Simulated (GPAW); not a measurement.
Here is a GPAW 26.7.0 calculation.

File run.py:

```python
from ase import Atoms
from ase.eos import EquationOfState
from ase.io import Trajectory
from ase.units import GPa
from gpaw import GPAW, PW

atoms = Atoms(['Sn', 'Ti', 'Ti', 'Ti'],
              cell=[[0.0, 3.3052, 3.3052],
                    [3.3052, 0.0, 3.3052],
                    [3.3052, 3.3052, 0.0]],
              scaled_positions=[[0.5, 0.5, 0.5],
                                [0.0, 0.0, 0.0],
                                [0.25, 0.25, 0.25],
                                [0.75, 0.75, 0.75]],
              pbc=True)

traj = Trajectory('eos.traj', 'w')
volumes, energies = [], []
for x in [0.94, 0.96, 0.98, 1.0, 1.02, 1.04, 1.06]:
    a = atoms.copy()
    a.set_cell(atoms.cell * x**(1 / 3), scale_atoms=True)
    calc = GPAW(mode=PW(600),
                xc='LDA',
                kpts={'size': (7, 7, 7), 'gamma': True},
                occupations={'name': 'fermi-dirac', 'width': 0.05},
                nbands=44,
                convergence={'density': 1e-05, 'energy': 1e-05},
                maxiter=150,
                txt=f'eos-{x:.2f}.txt')
    a.calc = calc
    energies.append(a.get_potential_energy(force_consistent=True))
    volumes.append(a.get_volume())
    p = -a.get_stress()[:3].mean() / GPa
    calc.write(f'eos-{x:.2f}.gpw')
    traj.write(a)
    print(f'{x:.2f} {volumes[-1]:10.4f} A^3 {energies[-1]:14.6f} eV {p:9.3f} GPa', flush=True)

v0, e0, B = EquationOfState(volumes, energies, eos='birchmurnaghan').fit()
print(f'V0 = {v0:.4f} A^3, E0 = {e0:.6f} eV, B0 = {B / GPa:.2f} GPa')
```

Potentials or basis: the program's PAW data sets (release 1.2.1) made for this functional, pw.

The run is started by

```sh
$ OMP_NUM_THREADS=1 python run.py
```

Q: Estimate the equilibrium volume.

A: 16.72 Å³/atom (rough: see the caveat).

Q: What does it give for the bulk modulus?

A: 135 GPa (rough).

Energy against volume, from the lowest point:
```
volume (Å³/atom)  energy (meV/atom)
          16.970               0.00
          17.331               7.37
          17.693              20.14
          18.054              37.72
          18.415              59.71
          18.776              85.52
          19.137             114.77
```

Caveat: the minimum lies near or beyond the end of the volumes run.

Cost: the LDA equation of state behind this (4 atoms in its input) took 5 min of wall time on one thread of Arm Neoverse V2. The host was shared, so the time is rough.
